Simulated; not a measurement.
Pb3GeO5 (Cmm2) from a database structure was put through the program (plane waves). The geometry is the r2SCAN+rVV10 minimum.

The cell:
```
Ge Pb O
1.0
     3.71477   -3.77667    0.00000
     3.71477    3.77667    0.00000
     0.00000    0.00000    5.43905
Ge Pb O
1 3 5
Direct
  0.00000 0.00000 0.48281
  0.50000 0.50000 0.45303
  0.50000 0.00000 0.97795
  0.00000 0.50000 0.97795
  0.81314 0.18686 0.28990
  0.80895 0.80895 0.67238
  0.19105 0.19105 0.67238
  0.18686 0.81314 0.28990
  0.50000 0.50000 0.03363
```

The log, with set-up remarks and timings taken out:
```
scf.n_extra_bands = 12 over 86 filled bands (N_el = 86.0): the run solves 98 bands
Pseudopotential: Ge, paw_fr, valence charge 14, recommended cutoff 420 eV
Pseudopotential: Pb, paw_fr, valence charge 14, recommended cutoff 420 eV
Pseudopotential: O, paw_fr, valence charge 6, recommended cutoff 420 eV
Crystal: 9 atoms, lattice volume = 152.614 Å³
Basis set: ecut = 420 eV, 2975 PW (Γ)
Symmetry: 4 space group operations + 4 with time reversal
Magnetic group: BNS 35.166 (UNI 264)
k-points: 52 of 216 (time reversal used)
Projection manifold: j_resolved (fully-relativistic pseudo-atomic orbitals)
SCF 1 converged in 12 iterations: F = -42965.297552 eV  dr2 = 2.23e-8
Free energy (F): -42965.297552 eV
Fermi energy:    8.369400 eV
--- Forces (eV/Å), atoms counted from 1 ---
  atom   1  Ge      0.00000      0.00000    -0.00067
  atom   2  Pb      0.00000      0.00000      0.08839
  atom   3  Pb      0.00000      0.00000    -0.00458
  atom   4  Pb      0.00000      0.00000    -0.00458
  atom   5  O       0.00000      0.34942    -0.26410
  atom   6  O     -0.39540      0.00000      0.27325
  atom   7  O       0.39540      0.00000      0.27325
  atom   8  O       0.00000    -0.34942    -0.26410
  atom   9  O       0.00000      0.00000    -0.09688
--- Stress (GPa, compression-positive) ---
        4.911970       0.000000       0.000000
        0.000000       4.940893       0.000000
        0.000000       0.000000       5.056794
  P = ⅓ Tr σ = 4.9699 GPa (49.699 kbar)
--- Band table (eV; the first three rows and the last of 52) ---
  k-point 0: bands = […, 6.3474, 6.3474, 6.6000, 6.6000, 7.0707, 7.0707, 7.4312, 7.4312, 10.8936, 10.8936, 11.0047, 11.0047, 11.2123, 11.2123, …]
  k-point 1: bands = […, 6.4772, 6.4772, 6.6265, 6.6265, 7.3211, 7.3211, 7.5557, 7.5557, 10.8524, 10.8524, 10.9805, 10.9805, 11.2959, 11.2959, …]
  k-point 2: bands = […, 6.7519, 6.7519, 6.9617, 6.9617, 7.6904, 7.6904, 7.8890, 7.8890, 10.6167, 10.6167, 11.1604, 11.1604, 11.5388, 11.5388, …]
  k-point 51: bands = […, 6.1414, 6.1414, 7.7650, 7.7650, 7.9015, 7.9015, 8.1738, 8.1738, 9.8938, 9.8938, 10.9263, 10.9263, 11.2414, 11.2414, …]
```

bands.tsv, columns around the gap (it counts bands from 0):
```tsv
# k_distance	band_76	band_77	band_78	band_79	band_80	band_81	band_82	band_83	band_84	band_85	band_86	band_87	band_88	band_89	band_90	band_91	band_92	band_93
# fermi_ev = 8.369400
# [0, 0, 0] at k_distance = 0.000000
# [0.5, -0.5, 0] at k_distance = 0.831843
# [0.5081272511, -0.4918727489, 0] at k_distance = 0.845589
# [0.4918727489, 0.4918727489, 0] at k_distance = 2.012392
# [0, 0, -0.5] at k_distance = 3.025196
# [0.4918727489, 0.4918727489, -0.5] at k_distance = 3.857152
# [0.5081272511, -0.4918727489, -0.5] at k_distance = 5.023955
# [0.5, -0.5, -0.5] at k_distance = 5.037702
# [0.5, 0, 0] at k_distance = 5.865600
# levels_relative_to = fermi_ev
0.000	-2.133	-2.133	-2.022	-2.022	-1.769	-1.769	-1.299	-1.299	-0.938	-0.938	2.524	2.524	2.635	2.635	2.843	2.843	5.246	5.246
0.832	-1.636	-1.636	-1.487	-1.487	-1.351	-1.351	-0.146	-0.146	-0.003	-0.003	1.619	1.619	2.582	2.582	3.652	3.652	3.818	3.818
0.846	-1.641	-1.627	-1.489	-1.487	-1.352	-1.351	-0.151	-0.144	-0.005	-0.003	1.619	1.622	2.583	2.585	3.649	3.653	3.806	3.832
2.012	-1.641	-1.627	-1.489	-1.487	-1.352	-1.351	-0.151	-0.144	-0.005	-0.003	1.619	1.622	2.583	2.585	3.649	3.653	3.806	3.832
3.025	-1.708	-1.708	-1.520	-1.520	-1.149	-1.149	-0.528	-0.528	-0.264	-0.264	2.192	2.192	2.905	2.905	3.355	3.355	4.007	4.007
3.857	-2.267	-2.264	-2.229	-2.225	-0.615	-0.597	-0.474	-0.461	-0.197	-0.196	1.525	1.529	2.550	2.564	2.871	2.872	3.470	3.473
5.024	-2.267	-2.264	-2.229	-2.225	-0.615	-0.597	-0.474	-0.461	-0.197	-0.196	1.525	1.529	2.550	2.564	2.871	2.872	3.470	3.473
5.038	-2.267	-2.267	-2.228	-2.228	-0.604	-0.604	-0.468	-0.468	-0.196	-0.196	1.524	1.524	2.557	2.557	2.872	2.872	3.473	3.473
5.866	-1.651	-1.651	-1.582	-1.582	-1.041	-1.041	-0.306	-0.306	-0.176	-0.176	2.226	2.226	2.728	2.728	3.511	3.511	3.874	3.874
```
In order the rows are Γ, Y, C₀, Σ₀, Z, A₀, E₀, T, S.

Q: Which of these blocks stood in the input: relax, gw, phonons, dielectric, magnetization (spin_orbit)?

A: magnetization (spin_orbit). A single point prints forces and stress when the output block asks for them.

Q: Which k mesh was typed?

A: 6×6×6, Γ-centred.

Q: How were the bands filled?

A: Fixed occupations.

Q: Which functional?

A: PBE+SOC. Each band holds one electron and the count is doubled, so the run is non-collinear with spin-orbit coupling. The lines shown narrow the functional down without fixing it; this is the one that was run.

Command: `dft run input.yaml --threads 4 --pin off --max-ram 6451MiB --backend cpu --events-out ev --progress --plain --runs-dir out`. It took 2.9 min on 4 threads of Intel(R) Xeon(R) Processor @ 2.50GHz (Skylake/Cascade Lake) (shared host), load about 0.9 per core; peak host memory 2.2 GiB.

Calculated for a static, non-magnetic cell.
